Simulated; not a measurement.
## Ni3Pb2S2 (Shandite): the effect of functional

Crystal: Ni3Pb2S2 (Shandite).

```
CELL_PARAMETERS angstrom
2.78800 1.60965 4.55278
-2.78800 1.60965 4.55278
0.00000 -3.21931 4.55278
ATOMIC_POSITIONS crystal
Pb 0.50000 0.50000 0.50000
Pb 0.00000 0.00000 0.00000
Ni 0.00000 0.50000 0.00000
Ni 0.00000 0.00000 0.50000
Ni 0.50000 0.00000 0.00000
S 0.28500 0.28500 0.28500
S 0.71500 0.71500 0.71500
```

Alike in all runs:

- Program: an electronic-structure code
- Task: projected density of states
- Potentials or basis: built-in PAW
- k mesh: 6 × 6 × 6
- Occupations: fermi-dirac, width 0.05 eV
- Spin: collinear spin, ferromagnetic start
- Starting moments: [0.0, 0.0, 1.0, 1.0, 1.0, 0.0, 0.0] μB

```csv
functional,cutoff,pressure (GPa),moment (μB),largest force (eV/Å)
LDA,420 eV (not typed: the program's choice for these potentials),-9.2,0.00,2.30
PBEsol,420 eV (not typed: the program's choice for these potentials),?,?,?
r2SCAN,500 eV (not typed: the program's choice for these potentials),-3.4,0.30,2.06
```

Question: What does the run with functional PBEsol give?

Answer: Pressure -6.0 GPa; moment 0.00 μB; largest force 2.05 eV/Å.

Caveats: the PAW data sets come from PBE, with cores solved anew for the run's functional, which leaves a small shift of forces and pressure; forces of over 1 eV/Å show positions far from the minimum, so gaps and moduli don't describe the material at rest; the density of states is complete only up to the lowest level of the last band computed; the starting moments weren't kept; the magnetic or orbital state may not be the lowest (some runs).

Cost: 3 timed runs behind this (inputs of 7 atoms) needed 32 to 79 s of wall time each, on 4 threads of Arm Neoverse V1. Launch command: `dft run input.yaml --threads 4 --pin off --max-ram 11264MiB --backend cpu --events-out ev --progress --plain --runs-dir out`. The hosts were shared, and the program was a development build.
